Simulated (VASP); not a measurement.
# Ta2CS2 (P-3m1) in VASP: settings compared

The runs below take Ta2CS2 through single point, with PBEsol, PBEsol+rVV10, RPBE.

All numbers are computed with VASP 6.6.1; they aren't measurements. Logs are shortened: lines on timing, memory, paths and dates and some standing lists are left out, and cuts for length are marked.

## 1. The crystal as given

Symmetry: P-3m1, No. 164, trigonal system. Conventional cell: a = 3.287 Å, b = 3.287 Å, c = 8.824 Å, α = 90.00°, β = 90.00°, γ = 120.00°. Ta (site symmetry 3m) has 3 C at 2.24 Å and 3 S at 2.48 Å as nearest neighbours. S (site symmetry 3m) is surrounded by 3 Ta at 2.48 Å. Around C (site symmetry -3m) lie 6 Ta at 2.24 Å.

The cell comes from a database or a generator and needn't be the stable form of this composition.

## 2. Single point, PBEsol

INCAR reads:

```
SYSTEM = Ta2CS2
ALGO = Normal
EDIFF = 1E-6
ENCUT = 520
GGA = PS
ISIF = 2
ISMEAR = 0
LASPH = .TRUE.
LCHARG = .FALSE.
LREAL = .FALSE.
LWAVE = .FALSE.
NELM = 60
PREC = Accurate
SIGMA = 0.02
```

KPOINTS reads:

```
k-points
0
G
  9 9 3
  0 0 0
```

POSCAR reads:

```
Ta2CS2
1.0
    3.2867645185      0.0000000000      0.0000000000
   -1.6433822592      2.8464215693      0.0000000000
    0.0000000000      0.0000000000      8.8236946500
Ta S C
2 2 1
Direct
    0.3333333333      0.6666666667      0.1341749200
    0.6666666667      0.3333333333      0.8658250800
    0.6666666667      0.3333333333      0.3158806600
    0.3333333333      0.6666666667      0.6841193400
    0.0000000000      0.0000000000      0.0000000000
```

Potentials or basis: VASP PAW PBE potentials, release 64 (Ta_pv, S, C).

Command:

```console
cat potpaw_PBE.64/Ta_pv/POTCAR potpaw_PBE.64/S/POTCAR potpaw_PBE.64/C/POTCAR > POTCAR
mpirun -np 1 vasp_std > vasp.out
```

OUTCAR:

```text
SYSTEM = Ta2CS2
   EDIFF = 1E-6
   ENCUT = 520
   GGA = PS
   ISIF = 2
   ISMEAR = 0
   LASPH = .TRUE.
   LREAL = .FALSE.
   NELM = 60
   PREC = Accurate

 ion  position               nearest neighbor table
   1  0.333  0.667  0.134-   5 2.24   5 2.24   5 2.24   3 2.48   3 2.48   3 2.48   2 3.03   2 3.03
                             2 3.03
   2  0.667  0.333  0.866-   5 2.24   5 2.24   5 2.24   4 2.48   4 2.48   4 2.48   1 3.03   1 3.03
                             1 3.03
   3  0.667  0.333  0.316-   1 2.48   1 2.48   1 2.48
   4  0.333  0.667  0.684-   2 2.48   2 2.48   2 2.48
   5  0.000  0.000  0.000-   1 2.24   2 2.24   1 2.24   2 2.24   2 2.24   1 2.24

  LATTYP: Found a hexagonal cell.
 ALAT       =     3.2867645185
 C/A-ratio  =     2.6846141853

  Lattice vectors:

 A1 = (   3.2867645185,   0.0000000000,   0.0000000000)
 A2 = (  -1.6433822592,   2.8464215693,   0.0000000000)
 A3 = (   0.0000000000,   0.0000000000,   8.8236946500)

Analysis of symmetry for initial positions (statically):
=====================================================================
 Subroutine PRICEL returns:
 Original cell was already a primitive cell.

 Routine SETGRP: Setting up the symmetry group for a
 hexagonal supercell.

 Subroutine GETGRP returns: Found 12 space group operations
 (whereof 12 operations were pure point group operations)
 out of a pool of 24 trial point group operations.

The static configuration has the point symmetry D_3d.

Analysis of symmetry for dynamics (positions and initial velocities):
=====================================================================
 Subroutine PRICEL returns:
 Original cell was already a primitive cell.

 Routine SETGRP: Setting up the symmetry group for a
 hexagonal supercell.

 Subroutine GETGRP returns: Found 12 space group operations
 (whereof 12 operations were pure point group operations)
 out of a pool of 24 trial point group operations.

The dynamic configuration has the point symmetry D_3d.

 Subroutine INISYM returns: Found 12 space group operations
 (whereof 12 operations are pure point group operations),
 and found     1 'primitive' translations

----------------------------------------------------------------------------------------

[... 96 lines left out ...]
   ENCUT  =  520.0 eV  38.22 Ry    6.18 a.u.   6.11  6.11 16.41*2*pi/ulx,y,z
   NELM   =     60;   NELMIN=  2; NELMDL= -5     # of ELM steps
   EDIFF  = 0.1E-05   stopping-criterion for ELM
   LREAL  =      F    real-space projection
   EDIFFG = 0.1E-04   stopping-criterion for IOM
   NSW    =      0    number of steps for IOM
   IBRION =     -1    ionic relax: 0-MD 1-quasi-New 2-CG
   NFREE  =      0    steps in history (QN), initial steepest desc. (CG)
   ISIF   =      2    stress and relaxation
   ISYM   =      2    0-nonsym 1-usesym 2-fastsym
   POTIM  = 0.5000    time-step for ionic-motion
   TEBEG  =    0.0;   TEEND  =   0.0 temperature during run
   PSTRESS=    0.0 pullay stress
   NELECT =      38.0000    total number of electrons
   NUPDOWN=      -1.0000    fix difference up-down
   EMIN   =  10.00;   EMAX   =-10.00  energy-range for DOS
   EFERMI =   0.00;   METHOD = LEGACY
   ISMEAR =     0;   SIGMA  =   0.02  broadening in eV -4-tet -1-fermi 0-gaus
   EFERMI_NEDOS =   21; number of points for ismear=-14 and -15
   IALGO  =     38    algorithm
   IMIX   =      4    mixing-type and parameters
     AMIX     =   0.40;   BMIX     =  1.00
     AMIX_MAG =   1.60;   BMIX_MAG =  1.00
  volume/ion in A,a.u.               =      16.51       111.42
  Fermi-wavevector in a.u.,A,eV,Ry     =   1.264047  2.388703 21.739595  1.597815
  Thomas-Fermi vector in A             =   2.397373
   LORBIT       =      0    0 simple, 1 ext, 2 COOP (PROOUT), +10 PAW based schemes
   GGA     = PS    functional components
   LHFCALC =     F    Hartree Fock is set to
   AEXX    =    0.0000 exact exchange contribution
   IVDW    =     0    specifies the selected vdW correction
   LEPSILON=     F    determine dielectric tensor
   LRPA    =     F    only Hartree local field effects (RPA)
 non-spin polarized calculation
 Gauss-broadening in eV      SIGMA  =   0.02
  energy-cutoff  :      520.00
  volume of cell :       82.55
 maximum number of plane-waves:      2268
   NGX = 13   NGY = 13   NGZ = 33

 number of electron      37.9999993 magnetization

 Free energy of the ion-electron system (eV)
  ---------------------------------------------------
  ext. energy  EPLUGINS =         0.00000000
  ---------------------------------------------------
  free energy    TOTEN  =       -48.49902676 eV

  energy without entropy =      -48.49850708  energy(sigma->0) =      -48.49876692

 E-fermi :   5.4462     XC(G=0): -11.1586

 val. band max:        5.4399896547   @ k =  -0.2222  -0.4444   0.3333
 cond. band min:       5.6093078688   @ k =   0.1111   0.1111   0.0000
 fundamental gap:      0.1693182141
 Fermi energy:         5.4462112452

 k-point     1 :       0.0000    0.0000    0.0000
  band No.  band energies     occupation
      1     -29.7402      2.00000
      2     -29.4014      2.00000
      3     -29.4014      2.00000
      4     -29.3279      2.00000
      5     -29.3279      2.00000
      6     -29.2978      2.00000
[... 613 lines left out ...]
     22       7.8609      0.00000
     23       8.5327      0.00000

 [... further k-points ...]

------------------------ aborting loop because EDIFF is reached ----------------------------------------

  FORCE on cell =-STRESS in cart. coord.  units (eV):
  Direction    XX          YY          ZZ          XY          YZ          ZX
  --------------------------------------------------------------------------------------
  -------------------------------------------------------------------------------------
  Total       -2.2270696     -2.2270696     -0.9869015     -0.0000000      0.0000000      0.0000000
  in kB      -43.2241137    -43.2241137    -19.1542925     -0.0000000      0.0000000      0.0000000
  external PRESSURE =     -35.2008400 kB  Pullay stress =       0.0000000 kB

 VOLUME and BASIS-vectors are now :
 -----------------------------------------------------------------------------
  energy-cutoff  :      520.00
  volume of cell :       82.55
      direct lattice vectors                 reciprocal lattice vectors
     3.286764519  0.000000000  0.000000000     0.304250577  0.175659152  0.000000000
    -1.643382259  2.846421569  0.000000000     0.000000000  0.351318305  0.000000000
     0.000000000  0.000000000  8.823694650     0.000000000  0.000000000  0.113331211

 POSITION                                       TOTAL-FORCE (eV/Angst)
 -----------------------------------------------------------------------------------
     -0.00000      1.89761      1.18392         0.000000     -0.000000     -0.339733
      1.64338      0.94881      7.63978        -0.000000      0.000000      0.339733
      1.64338      0.94881      2.78723         0.000000     -0.000000      0.037663
     -0.00000      1.89761      6.03646         0.000000      0.000000     -0.037663
      0.00000      0.00000      0.00000         0.000000      0.000000      0.000000
 -----------------------------------------------------------------------------------
    total drift:                                0.000000     -0.000000     -0.000000

  FREE ENERGIE OF THE ION-ELECTRON SYSTEM (eV)
  ---------------------------------------------------
  free  energy   TOTEN  =       -48.4990267634 eV

  energy  without entropy=      -48.4985070814  energy(sigma->0) =      -48.49876692
```

Run time: 38 s. Hardware: 1 thread of Intel Xeon Platinum 8488C (Sapphire Rapids), shared host; peak memory 0.22 GiB.

Results:

```
Free energy            : -48.4990 eV
Pressure               : -3.5 GPa
Largest force          : 0.340 eV/Å
Band gap on the k mesh : none (metal or under the smearing width)
```

Forces on the atoms (eV/Å):
```
Ta   0.000  0.000 -0.340
Ta   0.000  0.000  0.340
S    0.000  0.000  0.038
S    0.000  0.000 -0.038
C    0.000  0.000  0.000
```

Caveat: the PAW data sets were made with another functional, which shifts forces and pressure a little; this functional lacks dispersion, which binds the layers, so the pressure and a relaxed spacing across them are unreliable. The run has no spin-orbit coupling, so splittings on Ta are missing.

## 3. Single point, PBEsol

run.py reads:

```python
from ase.calculators.vasp import Vasp
from ase.dft.bandgap import bandgap
from ase.spacegroup import crystal

atoms = crystal(
    ['Ta', 'S', 'C'],
    basis=[[0.3333333333, 0.6666666667, 0.13417492], [0.6666666667, 0.3333333333, 0.31588066], [0.0, 0.0, 0.0]],
    spacegroup=164,
    setting=1,
    cellpar=[3.28676452, 3.28676452, 8.82369465, 90.0, 90.0, 120.0],
    primitive_cell=True,
)
calc = Vasp(
    directory='calc',
    xc='pbesol',
    pp='PBE',
    setups='recommended',
    prec='Accurate',
    encut=520,
    ediff=1e-07,
    ismear=0,
    sigma=0.02,
    lreal=False,
    lasph=True,
    nelm=80,
    algo='Normal',
    isif=2,
    lwave=False,
    lcharg=False,
    kpts=[9, 9, 3],
    gamma=True,
    nbands=27,
)
atoms.calc = calc

print('energy (eV):', atoms.get_potential_energy())
print('free energy (eV):', atoms.get_potential_energy(force_consistent=True))
print('forces (eV/A):')
print(atoms.get_forces())
print('stress (eV/A^3, Voigt):', atoms.get_stress())
print('Fermi level (eV):', calc.get_fermi_level())
gap, top, bottom = bandgap(calc)
print('band gap (eV):', gap, 'from (spin, k, band)', top, 'to', bottom)
```

Potentials or basis: VASP PAW PBE potentials, release 64 (Ta_pv, S, C).

Command:

```console
python run.py
```

It took 48 s on 1 thread of Intel Xeon Platinum 8488C (Sapphire Rapids), shared host; peak memory 0.22 GiB.

It converged, with:

| Quantity | Value |
| --- | --- |
| Free energy | -48.4990 eV |
| Pressure | -3.5 GPa |
| Largest force | 0.340 eV/Å |
| Band gap on the k mesh | none (metal or under the smearing width) |

Forces on the atoms (eV/Å):
```
Ta   0.000  0.000 -0.340
Ta   0.000  0.000  0.340
S    0.000  0.000  0.038
S    0.000  0.000 -0.038
C    0.000  0.000  0.000
```

Stress tensor (GPa, compression positive):
```
-4.32  0.00  0.00
 0.00 -4.32  0.00
 0.00  0.00 -1.91
```

Levels at points of the mesh, in eV from the Fermi level:
```tsv
k point	band 16	band 17	band 18	band 19	band 20	band 21	band 22	band 23
(0.00, 0.00, 0.00)	-1.11	-0.61	-0.61	-0.08	-0.08	-0.03	1.95	1.95
```

Caveat: the PAW data sets were made with another functional, which shifts forces and pressure a little; this functional lacks dispersion, which binds the layers, so the pressure and a relaxed spacing across them are unreliable.

## 4. Single point, PBEsol+rVV10, spin-orbit coupling, no magnetisation

INCAR reads:

```
PREC = Accurate
ENCUT = 520
EDIFF = 1E-6
ISMEAR = -1
SIGMA = 0.1
LREAL = False
LASPH = True
NELM = 60
ALGO = Normal
ISIF = 2
LWAVE = False
LCHARG = True
MAGMOM = 0 0 0 0 0 0 0 0 0 0 0 0 0 0 0
LORBIT = 11
LSORBIT = True
GGA_COMPAT = False
LMAXMIX = 4
GGA = PS
LUSE_VDW = True
IVDW_NL = 2
BPARAM = 20.0
CPARAM = 0.0093
LVHAR = True
```

KPOINTS reads:

```
regular mesh
0
Gamma
  7 7 3
```

POSCAR is that of step 2.

Potentials or basis: VASP PAW PBE potentials, release 64 (Ta_pv, S, C).

Command:

```console
cat potpaw_PBE.64/Ta_pv/POTCAR potpaw_PBE.64/S/POTCAR potpaw_PBE.64/C/POTCAR > POTCAR
mpirun -np 1 vasp_ncl > vasp.out
```

OUTCAR:

```text
PREC = Accurate
   ENCUT = 520
   EDIFF = 1E-6
   ISMEAR = -1
   LREAL = False
   LASPH = True
   NELM = 60
   ISIF = 2
   LORBIT = 11
   LSORBIT = True
   GGA = PS
   IVDW_NL = 2
   BPARAM = 20.0

 ion  position               nearest neighbor table
   1  0.333  0.667  0.134-   5 2.24   5 2.24   5 2.24   3 2.48   3 2.48   3 2.48   2 3.03   2 3.03
                             2 3.03
   2  0.667  0.333  0.866-   5 2.24   5 2.24   5 2.24   4 2.48   4 2.48   4 2.48   1 3.03   1 3.03
                             1 3.03
   3  0.667  0.333  0.316-   1 2.48   1 2.48   1 2.48
   4  0.333  0.667  0.684-   2 2.48   2 2.48   2 2.48
   5  0.000  0.000  0.000-   1 2.24   2 2.24   1 2.24   2 2.24   2 2.24   1 2.24
[... 1326 lines left out ...]
     0.0000000     0.0000000     0.0000000     0.0000000     0.0000000     0.0000000     0.0000000
     0.0000000     0.0000000     0.0000000     0.0000000     0.0000000     0.0000000     0.0000000

 total charge

# of ion       s       p       d       tot
------------------------------------------
    1        0.302   6.244   2.353   8.899
    2        0.302   6.244   2.353   8.899
    3        1.350   2.354   0.000   3.704
    4        1.350   2.354   0.000   3.704
    5        0.864   1.534   0.000   2.398
--------------------------------------------------
tot          4.168  18.730   4.706  27.604

 magnetization (x)

# of ion       s       p       d       tot
------------------------------------------
    1        0.000   0.000   0.000   0.000
    2       -0.000   0.000   0.000   0.000
    3        0.000   0.000   0.000   0.000
    4        0.000  -0.000   0.000  -0.000
    5        0.000   0.000   0.000   0.000
--------------------------------------------------
tot          0.000  -0.000   0.000  -0.000

 magnetization (y)

# of ion       s       p       d       tot
------------------------------------------
    1       -0.000   0.000   0.000   0.000
    2       -0.000   0.000   0.000   0.000
    3       -0.000   0.000   0.000  -0.000
    4       -0.000   0.000   0.000  -0.000
    5        0.000   0.000   0.000   0.000
--------------------------------------------------
tot         -0.000   0.000   0.000  -0.000

 magnetization (z)

# of ion       s       p       d       tot
------------------------------------------
    1        0.000   0.000   0.000   0.000
    2        0.000   0.000   0.000   0.000
    3        0.000   0.000   0.000   0.000
    4        0.000   0.000   0.000   0.000
    5       -0.000  -0.000   0.000  -0.000
--------------------------------------------------
tot         -0.000  -0.000   0.000  -0.000
```

OSZICAR:

```text
N       E                     dE             d eps       ncg     rms          rms(c)
DAV:   1     0.326087873456E+03    0.32609E+03   -0.20122E+04  1840   0.161E+03
DAV:   2    -0.308060705135E+02   -0.35689E+03   -0.34848E+03  2160   0.426E+02
DAV:   3    -0.536782874534E+02   -0.22872E+02   -0.22415E+02  2314   0.960E+01
DAV:   4    -0.543507610786E+02   -0.67247E+00   -0.66843E+00  2328   0.166E+01
DAV:   5    -0.543692825903E+02   -0.18522E-01   -0.18486E-01  2346   0.263E+00    0.317E+01
DAV:   6    -0.497255363138E+02    0.46437E+01   -0.23045E+01  2258   0.276E+01    0.154E+01
DAV:   7    -0.496163033711E+02    0.10923E+00   -0.18158E+00  2136   0.745E+00    0.536E+00
DAV:   8    -0.495815470840E+02    0.34756E-01   -0.18578E-01  2372   0.275E+00    0.146E+00
DAV:   9    -0.495783380134E+02    0.32091E-02   -0.24578E-02  2280   0.947E-01    0.519E-01
DAV:  10    -0.495777492780E+02    0.58874E-03   -0.42059E-03  2404   0.332E-01    0.278E-01
DAV:  11    -0.495777189301E+02    0.30348E-04   -0.85630E-04  2176   0.195E-01    0.981E-02
DAV:  12    -0.495777404076E+02   -0.21477E-04   -0.21314E-04  2236   0.868E-02    0.616E-02
DAV:  13    -0.495777376709E+02    0.27367E-05   -0.24543E-05  2288   0.343E-02    0.400E-02
DAV:  14    -0.495777418010E+02   -0.41301E-05   -0.18315E-05  1954   0.236E-02    0.567E-03
DAV:  15    -0.495777420755E+02   -0.27444E-06   -0.35727E-06  2072   0.103E-02
   1 F= -.49577742E+02 E0= -.49566260E+02  d E =-.229644E-01  mag=    -0.0000     0.0000     0.0000
```

It took 3.3 min on 1 thread of Intel Xeon Platinum 8488C (Sapphire Rapids), shared host; peak memory 0.62 GiB.

Results:

| Item | Value |
| --- | --- |
| Free energy | -49.5777 eV |
| Pressure | -3.8 GPa |
| Largest force | 0.239 eV/Å |
| Valence electrons inside the program's atomic spheres | Ta 8.90; S 3.70; C 2.40 |

Forces in eV/Å, atoms in the order of the input:
```
Ta   0.000  0.000 -0.239
Ta   0.000  0.000  0.239
S    0.000  0.000  0.016
S    0.000  0.000 -0.016
C    0.000  0.000  0.000
```

Stress tensor (GPa, compression positive):
```
-4.64  0.00  0.00
 0.00 -4.64  0.00
 0.00  0.00 -2.18
```

Caveat: the PAW data sets were made with another functional, which shifts forces and pressure a little.

## 5. Single point, RPBE

INCAR reads:

```
PREC     = Accurate       # precision mode
ENCUT    = 550            # plane-wave cutoff, eV
EDIFF    = 1E-7           # SCF threshold, eV
ISMEAR   = 0              # smearing method
SIGMA    = 0.05           # smearing width, eV
LREAL    = False          # projectors in reciprocal space
LASPH    = True           # aspherical terms in the spheres
NELM     = 80             # most SCF steps
ALGO     = Normal         # electronic algorithm
ISIF     = 2              # what is computed and relaxed
LWAVE    = False          # write WAVECAR
LCHARG   = False          # write CHGCAR
GGA      = RP             # functional
NBANDS   = 29             # bands
```

KPOINTS reads:

```
Automatic mesh
0
Gamma
  9 9 3
```

POSCAR is that of step 4.

Potentials or basis: VASP PAW PBE potentials, release 64 (Ta_sv_GW, S_GW, C_GW).

Command:

```console
cat potpaw_PBE.64/Ta_sv_GW/POTCAR potpaw_PBE.64/S_GW/POTCAR potpaw_PBE.64/C_GW/POTCAR > POTCAR
mpirun -np 1 vasp_std > vasp.out
```

Wall time 2.2 min (1 thread of Intel Xeon Platinum 8488C (Sapphire Rapids), shared host); peak memory 0.27 GiB.

The run converged. Its results:

| Property | Result |
| --- | --- |
| Free energy | -48.5250 eV |
| Pressure | 4.3 GPa |
| Largest force | 0.362 eV/Å |
| Band gap on the k mesh | none (metal or under the smearing width) |

Forces on the atoms (eV/Å):
```
Ta   0.000  0.000 -0.196
Ta   0.000  0.000  0.196
S    0.000  0.000  0.362
S    0.000  0.000 -0.362
C    0.000  0.000  0.000
```

Stress tensor (GPa, compression positive):
```
3.80 0.00 0.00
0.00 3.80 0.00
0.00 0.00 5.40
```

Levels at points of the mesh, in eV from the Fermi level:
```
           k point  band 18  band 19  band 20  band 21  band 22  band 23  band 24  band 25
(0.00, 0.00, 0.00)    -1.19    -0.60    -0.60    -0.18    -0.18     0.00     1.95     1.95
```

Caveat: the PAW data sets were made with another functional, which shifts forces and pressure a little; this functional lacks dispersion, which binds the layers, so the pressure and a relaxed spacing across them are unreliable. Spin-orbit coupling is left out, which matters for the levels of Ta.

## 6. The reference run

An earlier run on the cell as given: functional PBE; potentials or basis VASP PAW PBE potentials, release 64 (Ta_pv, S, C); cutoff 520 eV; k mesh 9 × 9 × 3; occupations fermi-dirac, width 0.05 eV; no spin polarisation.

* Pressure: 1.6 GPa
* Largest force: 0.271 eV/Å
* Band gap on the k mesh: none (metal or under the smearing width)

## 7. Summary

```tsv
level	potentials or basis	spin	k mesh	cutoff (eV)	smearing	gap on the mesh (eV)	pressure (GPa)	largest force (eV/Å)
PBEsol	VASP PAW PBE potentials, release 64 (Ta_pv, S, C)	off	9 × 9 × 3	520	gaussian 0.02 eV	none	-3.5	0.34
PBEsol+rVV10	VASP PAW PBE potentials, release 64 (Ta_pv, S, C)	SOC, no magnetisation	7 × 7 × 3	520	fermi-dirac 0.1 eV	-	-3.8	0.24
RPBE	VASP PAW PBE potentials, release 64 (Ta_sv_GW, S_GW, C_GW)	off	9 × 9 × 3	550	gaussian 0.05 eV	none	4.3	0.36
PBE	VASP PAW PBE potentials, release 64 (Ta_pv, S, C)	off	9 × 9 × 3	520	fermi-dirac 0.05 eV	none	1.6	0.27
```

Alike in all rows: task single point; cell as given.

Caveats: the PAW data sets were made with another functional, which shifts forces and pressure a little (some runs); this functional lacks dispersion, which binds the layers, so the pressure and a relaxed spacing across them are unreliable (some runs).

Absolute energies hang on the potentials; compare differences alone.
